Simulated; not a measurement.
**SnS (Fm-3m), a vibration from a frozen displacement**

All numbers below come from DFT PBE+D3(BJ), scalar-relativistic, plane waves, PAW. Cutoff 420 eV, Γ-centred 6×6×6 k-points, Gaussian smearing of 0.05 eV. No spin polarisation. Energies are free energies at this smearing, counted from the undisturbed cell; pressure is positive in compression.

Reference structure (relaxed at this level; with this scan's settings it stands at 0.1 GPa; this rock-salt form isn't the usual structure):

```
CELL_PARAMETERS angstrom
5.76826 0.00000 0.00000
0.00000 -5.76826 0.00000
0.00000 0.00000 -5.76826
ATOMIC_POSITIONS crystal
Sn 0.50000 0.00000 0.00000
Sn 0.00000 0.50000 0.00000
Sn 0.00000 0.00000 0.50000
Sn 0.50000 0.50000 0.50000
S 0.00000 0.00000 0.00000
S 0.50000 0.50000 0.00000
S 0.50000 0.00000 0.50000
S 0.00000 0.50000 0.50000
```

Atom 5 (S) is moved by x along the Cartesian unit vector (0.000, 0.000, 1.000); the cell and all other atoms stay fixed. The cell's volume is 191.93 Å³; the moved atoms weigh 32.060 u together and the others 571.020 u. Some rows repeat others by symmetry and weren't run.

```csv
x (Å),ΔE (meV/cell),total force on the moved atoms along the move (eV/Å),pressure (GPa)
-0.1000,1.40,0.0400,0.1708
-0.0900,1.04,0.0321,0.1650
-0.0800,0.75,0.0253,0.1601
-0.0700,0.53,0.0196,0.1559
-0.0600,0.35,0.0148,0.1525
-0.0500,0.23,0.0109,0.1497
-0.0400,0.14,0.0077,0.1475
-0.0300,0.07,0.0052,0.1459
-0.0200,0.03,0.0032,0.1448
0.0000,0.00,0.0000,0.1439
0.0200,0.03,-0.0032,0.1448
0.0300,0.07,-0.0052,0.1459
0.0400,0.14,-0.0077,0.1475
0.0500,0.23,-0.0109,0.1497
0.0600,0.35,-0.0148,0.1525
0.0700,0.53,-0.0196,0.1559
0.0800,0.75,-0.0253,0.1601
0.0900,1.04,-0.0321,0.1650
0.1000,1.40,-0.0400,0.1708
```

Q: What frequency belongs to this motion?

A: The force constant is k = −dF/dx = 0.160 eV/Å², from the parabola through x = -0.0200, 0 and 0.0200. In every cell the moved atoms swing against the rest, so the mass is μ = m₁m₂/(m₁ + m₂) = 30.356 u, and ν̃ = 521.5 cm⁻¹ × √(|k|/μ) = 38 cm⁻¹. The pattern needn't be a normal mode: ν̃² is then a weighted mean of the squared nonzero frequencies at the zone centre of this cell, taken without macroscopic field, so it lies between the lowest and the highest of them.

Q: How far does the harmonic law reach?

A: At x = -0.100 Å, kx²/2 = 0.80 meV against the computed 1.40 meV (+74.4 %): the well stiffens in this direction at large amplitude.

Cost: 10 runs of about 1.4 core-minutes in all, on AMD EPYC 9R45 (Zen 5) (shared hosts).

The sulfur atom sits in a very shallow but single well: the force is restoring at every displacement computed, and it grows much faster than linearly. The softness fits the bonding of rock-salt SnS, where moving off-centre lets Sn 5p states mix into the filled antibonding Sn 5s–S 3p states. The resulting lone-pair stabilisation nearly cancels the short-range repulsion, which regains the upper hand as sulfur approaches one tin neighbour. The pressure rises with displacement in both directions, so expanding the cell would soften the motion further and compression would harden it.

The positive curvature doesn't establish that the rock-salt form is dynamically stable. An average as low as 38 cm⁻¹, in a lattice where some sulfur vibrations should be much stiffer, suggests that one or more collective modes are unstable, in keeping with the known preference of SnS for a distorted layered structure. Even zero-point motion in so flat a well would probably reach the anharmonic region, so the harmonic value is a measure of curvature rather than a prediction of a spectral line.
